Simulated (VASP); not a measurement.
# Se (P3_221) in VASP: a series of runs, part 2 of 7

VASP 6.6.1.

## Step 13: Equation of state, PBE, 27.91 Å³/atom

The input, INCAR:

```
ADDGRID = False ; ALGO = Normal
EDIFF = 1E-6 ; ENCUT = 500
GGA = PE ; ISIF = 2
ISMEAR = 0 ; LASPH = True
LCHARG = False ; LREAL = False
LWAVE = False ; NELM = 100
PREC = Accurate ; SIGMA = 0.05
```

The input, KPOINTS:

```
k-points
0
Gamma
  2 2 1
```

The input, POSCAR:

```
Se
1.0
    4.3982932996      0.0000000000      0.0000000000
   -2.1991466498      3.8090337307      0.0000000000
    0.0000000000      0.0000000000      4.9984576426
Se
3
Direct
    0.7830000000      0.7830000000      0.5000000000
    0.0000000000      0.2170000000      0.8333333333
    0.2170000000      0.0000000000      0.1666666667
```

Run with:

```bash
> cat potpaw_PBE.64/Se/POTCAR > POTCAR
> mpirun -np 1 vasp_std > vasp.out
```

Wall time 3.4 s (1 thread of Intel Xeon 6975P-C (Granite Rapids), shared host); peak memory 0.17 GiB.

These settings aren't checked as converged: the numbers below hold their error.

What came out:

```
Free energy            : -11.4865 eV
Pressure               : 1.1 GPa
Largest force          : 0.885 eV/Å
Band gap on the k mesh : 2.41 eV, direct
```

Caveat: the k mesh is coarse (spacing up to 1.26 Å⁻¹), so the values aren't converged; an odd mesh through Γ misses points on the zone boundary, where band edges often lie.

## Step 14: Equation of state, PBE, 26.29 Å³/atom

INCAR: that of step 13 with these lines changed.

```diff
@@ -1,3 +1,3 @@
 ADDGRID = False ; ALGO = Normal
-EDIFF = 1E-6 ; ENCUT = 500
+EDIFF = 1E-6 ; ENCUT = 600
 GGA = PE ; ISIF = 2
```

KPOINTS is that of step 13.

The input, POSCAR:

```
Se
1.0
    4.3111753759      0.0000000000      0.0000000000
   -2.1555876880      3.7335873957      0.0000000000
    0.0000000000      0.0000000000      4.8994521372
Se
3
Direct
    0.7830000000      0.7830000000      0.5000000000
    0.0000000000      0.2170000000      0.8333333333
    0.2170000000      0.0000000000      0.1666666667
```

Run with:

```bash
> cat potpaw_PBE.64/Se/POTCAR > POTCAR
> mpirun -np 1 vasp_std > vasp.out
```

It took 4.1 s on 1 thread of Intel Xeon 6975P-C (Granite Rapids), shared host; peak memory 0.2 GiB.

These settings aren't checked as converged: the numbers below hold their error.

What came out:

- Free energy: -11.3988 eV
- Pressure: 4.9 GPa
- Largest force: 0.260 eV/Å
- Band gap on the k mesh: 2.57 eV, indirect (least direct gap 2.59 eV)

Caveat: the k mesh is coarse (spacing up to 1.28 Å⁻¹), so the values aren't converged; an odd mesh through Γ misses points on the zone boundary, where band edges often lie.

## Step 15: Equation of state, PBE, 27.91 Å³/atom

INCAR is that of step 14.

KPOINTS is that of step 14.

The input, POSCAR:

```
Se
1.0
    4.3982932996      0.0000000000      0.0000000000
   -2.1991466498      3.8090337307      0.0000000000
    0.0000000000      0.0000000000      4.9984576426
Se
3
Direct
    0.7830000000      0.7830000000      0.5000000000
    0.0000000000      0.2170000000      0.8333333333
    0.2170000000      0.0000000000      0.1666666667
```

Potentials or basis: VASP PAW PBE potentials, release 64 (Se).

Run with:

```bash
> cat potpaw_PBE.64/Se/POTCAR > POTCAR
> mpirun -np 1 vasp_std > vasp.out
```

Run time: 4.2 s. Hardware: 1 thread of Intel Xeon 6975P-C (Granite Rapids), shared host; peak memory 0.2 GiB.

These settings aren't checked as converged: the numbers below hold their error.

What came out:

```yaml
Free_energy: -11.4868 eV
Pressure: 1.1 GPa
Largest_force: 0.885 eV/Å
Band_gap_on_the_k_mesh: 2.41 eV, direct
```

Caveat: the k mesh is coarse (spacing up to 1.26 Å⁻¹), so the values aren't converged; an odd mesh through Γ misses points on the zone boundary, where band edges often lie.

## Step 16: Equation of state, PBE, 26.29 Å³/atom

INCAR: that of step 15 with these lines changed.

```diff
@@ -1,3 +1,3 @@
 ADDGRID = False ; ALGO = Normal
-EDIFF = 1E-6 ; ENCUT = 600
+EDIFF = 1E-6 ; ENCUT = 250
 GGA = PE ; ISIF = 2
```

The input, KPOINTS:

```
k-points
0
Gamma
  4 4 3
```

The input, POSCAR:

```
Se
1.0
    4.3111753759      0.0000000000      0.0000000000
   -2.1555876880      3.7335873957      0.0000000000
    0.0000000000      0.0000000000      4.8994521372
Se
3
Direct
    0.7830000000      0.7830000000      0.5000000000
    0.0000000000      0.2170000000      0.8333333333
    0.2170000000      0.0000000000      0.1666666667
```

Run with:

```bash
> cat potpaw_PBE.64/Se/POTCAR > POTCAR
> mpirun -np 1 vasp_std > vasp.out
```

Wall time 3.2 s (1 thread of Intel Xeon 6975P-C (Granite Rapids), shared host); peak memory 0.13 GiB.

The run converged, but some of its settings lie outside the range that counts as converged, so its numbers aren't taken as properties of the crystal.

Results:

```yaml
Free_energy: -10.2640 eV
Pressure: 7.9 GPa
Largest_force: 1.568 eV/Å
Band_gap_on_the_k_mesh: 1.77 eV, indirect (least direct gap 2.09 eV)
```

Caveat: the k mesh is coarse (spacing up to 0.43 Å⁻¹), so the values aren't converged; the cutoff is under 1.25 times the usual one of these potentials, so pressure, stress and relaxed cells hold a basis-set (Pulay) error; an odd mesh through Γ misses points on the zone boundary, where band edges often lie; forces of over 1 eV/Å show positions far from the minimum, so gaps and moduli don't describe the material at rest.

## Step 17: Equation of state, PBE, 27.91 Å³/atom

INCAR is that of step 16.

KPOINTS is that of step 16.

The input, POSCAR:

```
Se
1.0
    4.3982932996      0.0000000000      0.0000000000
   -2.1991466498      3.8090337307      0.0000000000
    0.0000000000      0.0000000000      4.9984576426
Se
3
Direct
    0.7830000000      0.7830000000      0.5000000000
    0.0000000000      0.2170000000      0.8333333333
    0.2170000000      0.0000000000      0.1666666667
```

Run with:

```bash
> cat potpaw_PBE.64/Se/POTCAR > POTCAR
> mpirun -np 1 vasp_std > vasp.out
```

Wall time 3.3 s (1 thread of Intel Xeon 6975P-C (Granite Rapids), shared host); peak memory 0.13 GiB.

The run converged, but some of its settings lie outside the range that counts as converged, so its numbers aren't taken as properties of the crystal.

What came out:

```yaml
Free_energy: -10.4405 eV
Pressure: 3.6 GPa
Largest_force: 0.814 eV/Å
Band_gap_on_the_k_mesh: 1.73 eV, indirect (least direct gap 1.96 eV)
```

Caveat: the cutoff is under 1.25 times the usual one of these potentials, so pressure, stress and relaxed cells hold a basis-set (Pulay) error; an odd mesh through Γ misses points on the zone boundary, where band edges often lie.

## Step 18: Equation of state, PBE, 26.29 Å³/atom

INCAR: that of step 17 with these lines changed.

```diff
@@ -1,3 +1,3 @@
 ADDGRID = False ; ALGO = Normal
-EDIFF = 1E-6 ; ENCUT = 250
+EDIFF = 1E-6 ; ENCUT = 300
 GGA = PE ; ISIF = 2
```

KPOINTS is that of step 17.

The input, POSCAR:

```
Se
1.0
    4.3111753759      0.0000000000      0.0000000000
   -2.1555876880      3.7335873957      0.0000000000
    0.0000000000      0.0000000000      4.8994521372
Se
3
Direct
    0.7830000000      0.7830000000      0.5000000000
    0.0000000000      0.2170000000      0.8333333333
    0.2170000000      0.0000000000      0.1666666667
```

Potentials or basis: VASP PAW PBE potentials, release 64 (Se).

Run with:

```bash
> cat potpaw_PBE.64/Se/POTCAR > POTCAR
> mpirun -np 1 vasp_std > vasp.out
```

Run time: 3.4 s. Hardware: 1 thread of Intel Xeon 6975P-C (Granite Rapids), shared host; peak memory 0.13 GiB.

The run converged, but some of its settings lie outside the range that counts as converged, so its numbers aren't taken as properties of the crystal.

Results:

```
Free energy            : -10.2681 eV
Pressure               : 8.0 GPa
Largest force          : 1.563 eV/Å
Band gap on the k mesh : 1.77 eV, indirect (least direct gap 2.09 eV)
```

Caveat: the k mesh is coarse (spacing up to 0.43 Å⁻¹), so the values aren't converged; an odd mesh through Γ misses points on the zone boundary, where band edges often lie; forces of over 1 eV/Å show positions far from the minimum, so gaps and moduli don't describe the material at rest.

## Step 19: Equation of state, PBE, 27.91 Å³/atom

INCAR is that of step 18.

KPOINTS is that of step 18.

The input, POSCAR:

```
Se
1.0
    4.3982932996      0.0000000000      0.0000000000
   -2.1991466498      3.8090337307      0.0000000000
    0.0000000000      0.0000000000      4.9984576426
Se
3
Direct
    0.7830000000      0.7830000000      0.5000000000
    0.0000000000      0.2170000000      0.8333333333
    0.2170000000      0.0000000000      0.1666666667
```

Run with:

```bash
> cat potpaw_PBE.64/Se/POTCAR > POTCAR
> mpirun -np 1 vasp_std > vasp.out
```

Run time: 3.9 s. Hardware: 1 thread of Intel Xeon 6975P-C (Granite Rapids), shared host; peak memory 0.14 GiB.

The run converged, but some of its settings lie outside the range that counts as converged, so its numbers aren't taken as properties of the crystal.

What came out:

```
Free energy            : -10.4443 eV
Pressure               : 3.7 GPa
Largest force          : 0.809 eV/Å
Band gap on the k mesh : 1.73 eV, indirect (least direct gap 1.96 eV)
```

Caveat: an odd mesh through Γ misses points on the zone boundary, where band edges often lie.

## Step 20: Equation of state, PBE, 26.29 Å³/atom

INCAR: that of step 19 with these lines changed.

```diff
@@ -1,3 +1,3 @@
 ADDGRID = False ; ALGO = Normal
-EDIFF = 1E-6 ; ENCUT = 300
+EDIFF = 1E-6 ; ENCUT = 350
 GGA = PE ; ISIF = 2
```

KPOINTS is that of step 19.

The input, POSCAR:

```
Se
1.0
    4.3111753759      0.0000000000      0.0000000000
   -2.1555876880      3.7335873957      0.0000000000
    0.0000000000      0.0000000000      4.8994521372
Se
3
Direct
    0.7830000000      0.7830000000      0.5000000000
    0.0000000000      0.2170000000      0.8333333333
    0.2170000000      0.0000000000      0.1666666667
```

Run with:

```bash
> cat potpaw_PBE.64/Se/POTCAR > POTCAR
> mpirun -np 1 vasp_std > vasp.out
```

Wall time 4.1 s (1 thread of Intel Xeon 6975P-C (Granite Rapids), shared host); peak memory 0.15 GiB.

The run converged, but some of its settings lie outside the range that counts as converged, so its numbers aren't taken as properties of the crystal.

Results:

- Free energy: -10.2689 eV
- Pressure: 8.0 GPa
- Largest force: 1.562 eV/Å
- Band gap on the k mesh: 1.77 eV, indirect (least direct gap 2.09 eV)

Caveat: the k mesh is coarse (spacing up to 0.43 Å⁻¹), so the values aren't converged; an odd mesh through Γ misses points on the zone boundary, where band edges often lie; forces of over 1 eV/Å show positions far from the minimum, so gaps and moduli don't describe the material at rest.

## Step 21: Equation of state, PBE, 27.91 Å³/atom

INCAR is that of step 20.

KPOINTS is that of step 20.

The input, POSCAR:

```
Se
1.0
    4.3982932996      0.0000000000      0.0000000000
   -2.1991466498      3.8090337307      0.0000000000
    0.0000000000      0.0000000000      4.9984576426
Se
3
Direct
    0.7830000000      0.7830000000      0.5000000000
    0.0000000000      0.2170000000      0.8333333333
    0.2170000000      0.0000000000      0.1666666667
```

Potentials or basis: VASP PAW PBE potentials, release 64 (Se).

Run with:

```bash
> cat potpaw_PBE.64/Se/POTCAR > POTCAR
> mpirun -np 1 vasp_std > vasp.out
```

Wall time 4 s (1 thread of Intel Xeon 6975P-C (Granite Rapids), shared host); peak memory 0.14 GiB.

These settings aren't checked as converged: the numbers below hold their error.

Results:

- Free energy: -10.4450 eV
- Pressure: 3.7 GPa
- Largest force: 0.808 eV/Å
- Band gap on the k mesh: 1.73 eV, indirect (least direct gap 1.96 eV)

Caveat: an odd mesh through Γ misses points on the zone boundary, where band edges often lie.

## Step 22: Equation of state, PBE, 26.29 Å³/atom

INCAR: that of step 21 with these lines changed.

```diff
@@ -1,3 +1,3 @@
 ADDGRID = False ; ALGO = Normal
-EDIFF = 1E-6 ; ENCUT = 350
+EDIFF = 1E-6 ; ENCUT = 400
 GGA = PE ; ISIF = 2
```

KPOINTS is that of step 21.

The input, POSCAR:

```
Se
1.0
    4.3111753759      0.0000000000      0.0000000000
   -2.1555876880      3.7335873957      0.0000000000
    0.0000000000      0.0000000000      4.8994521372
Se
3
Direct
    0.7830000000      0.7830000000      0.5000000000
    0.0000000000      0.2170000000      0.8333333333
    0.2170000000      0.0000000000      0.1666666667
```

Run with:

```bash
> cat potpaw_PBE.64/Se/POTCAR > POTCAR
> mpirun -np 1 vasp_std > vasp.out
```

Wall time 4.2 s (1 thread of Intel Xeon 6975P-C (Granite Rapids), shared host); peak memory 0.15 GiB.

The run converged, but some of its settings lie outside the range that counts as converged, so its numbers aren't taken as properties of the crystal.

Results:

| Property | Result |
| --- | --- |
| Free energy | -10.2693 eV |
| Pressure | 8.0 GPa |
| Largest force | 1.562 eV/Å |
| Band gap on the k mesh | 1.77 eV, indirect (least direct gap 2.09 eV) |

Caveat: the k mesh is coarse (spacing up to 0.43 Å⁻¹), so the values aren't converged; an odd mesh through Γ misses points on the zone boundary, where band edges often lie; forces of over 1 eV/Å show positions far from the minimum, so gaps and moduli don't describe the material at rest.

## Step 23: Equation of state, PBE, 27.91 Å³/atom

INCAR is that of step 22.

KPOINTS is that of step 22.

The input, POSCAR:

```
Se
1.0
    4.3982932996      0.0000000000      0.0000000000
   -2.1991466498      3.8090337307      0.0000000000
    0.0000000000      0.0000000000      4.9984576426
Se
3
Direct
    0.7830000000      0.7830000000      0.5000000000
    0.0000000000      0.2170000000      0.8333333333
    0.2170000000      0.0000000000      0.1666666667
```

Run with:

```bash
> cat potpaw_PBE.64/Se/POTCAR > POTCAR
> mpirun -np 1 vasp_std > vasp.out
```

Wall time 5 s (1 thread of Intel Xeon 6975P-C (Granite Rapids), shared host); peak memory 0.16 GiB.

These settings aren't checked as converged: the numbers below hold their error.

What came out:

| Property | Result |
| --- | --- |
| Free energy | -10.4455 eV |
| Pressure | 3.7 GPa |
| Largest force | 0.807 eV/Å |
| Band gap on the k mesh | 1.73 eV, indirect (least direct gap 1.96 eV) |

Caveat: an odd mesh through Γ misses points on the zone boundary, where band edges often lie.

## Step 24: Equation of state, PBE, 26.29 Å³/atom

INCAR: that of step 23 with these lines changed.

```diff
@@ -1,3 +1,3 @@
 ADDGRID = False ; ALGO = Normal
-EDIFF = 1E-6 ; ENCUT = 400
+EDIFF = 1E-6 ; ENCUT = 500
 GGA = PE ; ISIF = 2
```

KPOINTS is that of step 23.

The input, POSCAR:

```
Se
1.0
    4.3111753759      0.0000000000      0.0000000000
   -2.1555876880      3.7335873957      0.0000000000
    0.0000000000      0.0000000000      4.8994521372
Se
3
Direct
    0.7830000000      0.7830000000      0.5000000000
    0.0000000000      0.2170000000      0.8333333333
    0.2170000000      0.0000000000      0.1666666667
```

Potentials or basis: VASP PAW PBE potentials, release 64 (Se).

Run with:

```bash
> cat potpaw_PBE.64/Se/POTCAR > POTCAR
> mpirun -np 1 vasp_std > vasp.out
```

It took 5 s on 1 thread of Intel Xeon 6975P-C (Granite Rapids), shared host; peak memory 0.17 GiB.

These settings aren't checked as converged: the numbers below hold their error.

Results:

* Free energy: -10.2702 eV
* Pressure: 8.0 GPa
* Largest force: 1.561 eV/Å
* Band gap on the k mesh: 1.77 eV, indirect (least direct gap 2.09 eV)

Caveat: the k mesh is coarse (spacing up to 0.43 Å⁻¹), so the values aren't converged; an odd mesh through Γ misses points on the zone boundary, where band edges often lie; forces of over 1 eV/Å show positions far from the minimum, so gaps and moduli don't describe the material at rest.

## Step 25: Equation of state, PBE, 27.91 Å³/atom

INCAR is that of step 24.

KPOINTS is that of step 24.

The input, POSCAR:

```
Se
1.0
    4.3982932996      0.0000000000      0.0000000000
   -2.1991466498      3.8090337307      0.0000000000
    0.0000000000      0.0000000000      4.9984576426
Se
3
Direct
    0.7830000000      0.7830000000      0.5000000000
    0.0000000000      0.2170000000      0.8333333333
    0.2170000000      0.0000000000      0.1666666667
```

Run with:

```bash
> cat potpaw_PBE.64/Se/POTCAR > POTCAR
> mpirun -np 1 vasp_std > vasp.out
```

Wall time 5.1 s (1 thread of Intel Xeon 6975P-C (Granite Rapids), shared host); peak memory 0.17 GiB.

These settings aren't checked as converged: the numbers below hold their error.

What came out:

```yaml
Free_energy: -10.4460 eV
Pressure: 3.7 GPa
Largest_force: 0.806 eV/Å
Band_gap_on_the_k_mesh: 1.73 eV, indirect (least direct gap 1.96 eV)
```

Caveat: an odd mesh through Γ misses points on the zone boundary, where band edges often lie.

## Step 26: Equation of state, PBE, 26.29 Å³/atom

INCAR: that of step 25 with these lines changed.

```diff
@@ -1,3 +1,3 @@
 ADDGRID = False ; ALGO = Normal
-EDIFF = 1E-6 ; ENCUT = 500
+EDIFF = 1E-6 ; ENCUT = 600
 GGA = PE ; ISIF = 2
```

KPOINTS is that of step 25.

The input, POSCAR:

```
Se
1.0
    4.3111753759      0.0000000000      0.0000000000
   -2.1555876880      3.7335873957      0.0000000000
    0.0000000000      0.0000000000      4.8994521372
Se
3
Direct
    0.7830000000      0.7830000000      0.5000000000
    0.0000000000      0.2170000000      0.8333333333
    0.2170000000      0.0000000000      0.1666666667
```

Run with:

```bash
> cat potpaw_PBE.64/Se/POTCAR > POTCAR
> mpirun -np 1 vasp_std > vasp.out
```

Run time: 6.5 s. Hardware: 1 thread of Intel Xeon 6975P-C (Granite Rapids), shared host; peak memory 0.2 GiB.

The run converged, but some of its settings lie outside the range that counts as converged, so its numbers aren't taken as properties of the crystal.

Results:

```
Free energy            : -10.2705 eV
Pressure               : 8.0 GPa
Largest force          : 1.561 eV/Å
Band gap on the k mesh : 1.77 eV, indirect (least direct gap 2.09 eV)
```

Caveat: the k mesh is coarse (spacing up to 0.43 Å⁻¹), so the values aren't converged; an odd mesh through Γ misses points on the zone boundary, where band edges often lie; forces of over 1 eV/Å show positions far from the minimum, so gaps and moduli don't describe the material at rest.

## Step 27: Equation of state, PBE, 27.91 Å³/atom

INCAR is that of step 26.

KPOINTS is that of step 26.

The input, POSCAR:

```
Se
1.0
    4.3982932996      0.0000000000      0.0000000000
   -2.1991466498      3.8090337307      0.0000000000
    0.0000000000      0.0000000000      4.9984576426
Se
3
Direct
    0.7830000000      0.7830000000      0.5000000000
    0.0000000000      0.2170000000      0.8333333333
    0.2170000000      0.0000000000      0.1666666667
```

Potentials or basis: VASP PAW PBE potentials, release 64 (Se).

Run with:

```bash
> cat potpaw_PBE.64/Se/POTCAR > POTCAR
> mpirun -np 1 vasp_std > vasp.out
```

Run time: 6.7 s. Hardware: 1 thread of Intel Xeon 6975P-C (Granite Rapids), shared host; peak memory 0.2 GiB.

The run converged, but some of its settings lie outside the range that counts as converged, so its numbers aren't taken as properties of the crystal.

What came out:

| Quantity | Value |
| --- | --- |
| Free energy | -10.4463 eV |
| Pressure | 3.7 GPa |
| Largest force | 0.806 eV/Å |
| Band gap on the k mesh | 1.73 eV, indirect (least direct gap 1.96 eV) |

Caveat: an odd mesh through Γ misses points on the zone boundary, where band edges often lie.

## Step 28: Equation of state, PBE, 26.29 Å³/atom

INCAR: that of step 27 with these lines changed.

```diff
@@ -1,3 +1,3 @@
 ADDGRID = False ; ALGO = Normal
-EDIFF = 1E-6 ; ENCUT = 600
+EDIFF = 1E-6 ; ENCUT = 250
 GGA = PE ; ISIF = 2
```

The input, KPOINTS:

```
k-points
0
Gamma
  6 6 5
```

The input, POSCAR:

```
Se
1.0
    4.3111753759      0.0000000000      0.0000000000
   -2.1555876880      3.7335873957      0.0000000000
    0.0000000000      0.0000000000      4.8994521372
Se
3
Direct
    0.7830000000      0.7830000000      0.5000000000
    0.0000000000      0.2170000000      0.8333333333
    0.2170000000      0.0000000000      0.1666666667
```

Run with:

```bash
> cat potpaw_PBE.64/Se/POTCAR > POTCAR
> mpirun -np 1 vasp_std > vasp.out
```

It took 4.8 s on 1 thread of Intel Xeon 6975P-C (Granite Rapids), shared host; peak memory 0.13 GiB.

The run converged, but some of its settings lie outside the range that counts as converged, so its numbers aren't taken as properties of the crystal.

What came out:

| Property | Result |
| --- | --- |
| Free energy | -10.2609 eV |
| Pressure | 7.9 GPa |
| Largest force | 1.592 eV/Å |
| Band gap on the k mesh | 1.44 eV, indirect (least direct gap 1.51 eV) |

Caveat: the cutoff is under 1.25 times the usual one of these potentials, so pressure, stress and relaxed cells hold a basis-set (Pulay) error; an odd mesh through Γ misses points on the zone boundary, where band edges often lie; forces of over 1 eV/Å show positions far from the minimum, so gaps and moduli don't describe the material at rest.

## Step 29: Equation of state, PBE, 27.91 Å³/atom

INCAR is that of step 28.

KPOINTS is that of step 28.

The input, POSCAR:

```
Se
1.0
    4.3982932996      0.0000000000      0.0000000000
   -2.1991466498      3.8090337307      0.0000000000
    0.0000000000      0.0000000000      4.9984576426
Se
3
Direct
    0.7830000000      0.7830000000      0.5000000000
    0.0000000000      0.2170000000      0.8333333333
    0.2170000000      0.0000000000      0.1666666667
```

Run with:

```bash
> cat potpaw_PBE.64/Se/POTCAR > POTCAR
> mpirun -np 1 vasp_std > vasp.out
```

Run time: 4.7 s. Hardware: 1 thread of Intel Xeon 6975P-C (Granite Rapids), shared host; peak memory 0.14 GiB.

The run converged, but some of its settings lie outside the range that counts as converged, so its numbers aren't taken as properties of the crystal.

Results:

```yaml
Free_energy: -10.4369 eV
Pressure: 3.6 GPa
Largest_force: 0.837 eV/Å
Band_gap_on_the_k_mesh: 1.40 eV, indirect (least direct gap 1.41 eV)
```

Caveat: the cutoff is under 1.25 times the usual one of these potentials, so pressure, stress and relaxed cells hold a basis-set (Pulay) error; an odd mesh through Γ misses points on the zone boundary, where band edges often lie.

(Part 2 of 7 ends here.)
